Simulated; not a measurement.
HgSe (P3_221) from a database structure, relaxed with r2SCAN+rVV10, was run in a plane-wave code under altered settings. All numbers are computed, without spin polarisation but where a row says otherwise.

```yaml
crystal:
  lattice:
    - [3.72376, -2.14992, 0.00133]
    - [3.72376, 2.14992, 0.00133]
    - [-0.00356, 0.00000, 9.80564]
  atoms:
    - { symbol: Hg, position: [0.30165, 0.69835, 0.00000] }
    - { symbol: Hg, position: [0.99983, 0.30199, 0.66667] }
    - { symbol: Hg, position: [0.69801, 0.00017, 0.33333] }
    - { symbol: Se, position: [0.48643, 0.51357, 0.50000] }
    - { symbol: Se, position: [0.99983, 0.48677, 0.16667] }
    - { symbol: Se, position: [0.51323, 0.00017, 0.83333] }
```

The base run's other keys:
```yaml
kpoints:
  mp_grid: { grid: [6, 6, 2] }
hamiltonian:
  xc: pbe
scf:
  occupations: { method: fixed }
  n_extra_bands: 5
```

It takes 7 iterations with 3063 plane waves at 420 eV and 14 k points, and leaves a mean stress of +2.94 GPa. The gap over this mesh is 0.854 eV. It ran on 4 threads of Arm Neoverse N1 (shared host).

Outcomes, with energy and stress as changes against the base:
```csv
setting,outcome,ΔF (meV/atom),Δ mean stress (GPa),gap on the mesh (eV),iterations,wall time
basis.ecutwfc: 300,"converged, warned",+75,+0.07,0.850,7,3.4 s
hamiltonian.xc: r2scan (cutoff then 500 eV),converged,–,-1.77,1.084,7,11 s
basis.ecutwfc: 750,converged,-1.4,0.00,0.854,7,10 s
scf.n_extra_bands: 24,converged,0.0,0.00,0.854,6,6.6 s
scf.occupations: methfessel_paxton 0.5,converged,+1.0,-0.02,0.853,7,5.1 s
"kpoints.mp_grid.shift: [0.5, 0.5, 0.5]","converged, warned",-2.7,-0.04,1.221,7,8.6 s
scf.n_extra_bands: 1,converged,0.0,0.00,0.854,7,4.9 s
scf.occupations: fermi_dirac 0.05,converged,0.0,0.00,0.854,7,5.1 s
scf.occupations: fermi_dirac 0.001,converged,0.0,0.00,0.854,7,5.6 s
scf.n_extra_bands: 0,converged,0.0,0.00,0.854,7,4.8 s
scf.mixing.ndim: 30,converged,0.0,0.00,0.854,6,5.1 s
magnetization.initial_magnetization: 0.5,refused,–,–,–,–,0.07 s
scf.n_bands: 12,refused,–,–,–,–,0.03 s
```
A dash marks a value that wasn't obtained or can't be compared. Stress is positive in compression. Its mean hides that meshes of lower symmetry stress the axes unequally. The base took 7.2 s.

- basis.ecutwfc: 300. 1815 plane waves in place of 3063. The free energy moves by +75 meV an atom, the mean stress by +0.07 GPa and the gap on the mesh by -0.005 eV (to 0.850). The basis is too small: these are errors of the cutoff. Warned: cutoff below recommended.
- hamiltonian.xc: r2scan. The cutoff follows the functional, from 420 to 500 eV. The mean stress moves by -1.77 GPa and the gap on the mesh by +0.230 eV (to 1.084). It's another functional on the same cell, so totals aren't comparable.
- scf.occupations: methfessel_paxton 0.5. The free energy moves by +1.0 meV an atom, the mean stress by -0.02 GPa and the gap on the mesh by -0.001 eV (to 0.853). The term −TS is +5.8 meV an atom, of a sign that arises since this scheme's broadening is partly negative. The width begins to be felt.
- kpoints.mp_grid.shift: [0.5, 0.5, 0.5]. The free energy moves by -2.7 meV an atom, the mean stress by -0.04 GPa and the gap on the mesh by +0.367 eV (to 1.221). The mesh breaks the crystal's symmetry, so the stress, and any force that symmetry no longer fixes, lose it too. The gap changes mostly because other points are sampled; a mesh that misses a band edge overestimates it. Warned: symmetry narrowed by mesh.
- magnetization.initial_magnetization: 0.5. The input is refused before any iteration. Error: inconsistent input (scf.occupations.method, magnetization): a σ = 0 step fill (method: fixed, or a smearing width below the step floor) with no hard lock on the total moment puts the same N_el/2 bands in each spin channel, which gives a total moment of zero, but the starting moments sum to +0.5000 μB […]
- scf.n_bands: 12. It is rejected at once. Error: YAML parse error: line 20 column 3: unknown field `n_bands`, expected one of max_iter, algorithm, n_extra_bands, self_checks, convergence, lower_state_search, omitted_lower_state_checks, lower_solution_reach, mixing, occupations, eigensolver, initial_density, exx

Within 1 meV an atom, 0.1 GPa and 0.005 eV of the base stay: scf.n_extra_bands: 24; scf.n_extra_bands: 1; scf.occupations: fermi_dirac 0.05; scf.occupations: fermi_dirac 0.001; scf.n_extra_bands: 0; scf.mixing.ndim: 30.

Spin-orbit coupling is left out; in compounds of Pb, Bi, Tl or Hg it can lower a gap by up to about 1 eV, split its edges or invert the bands.
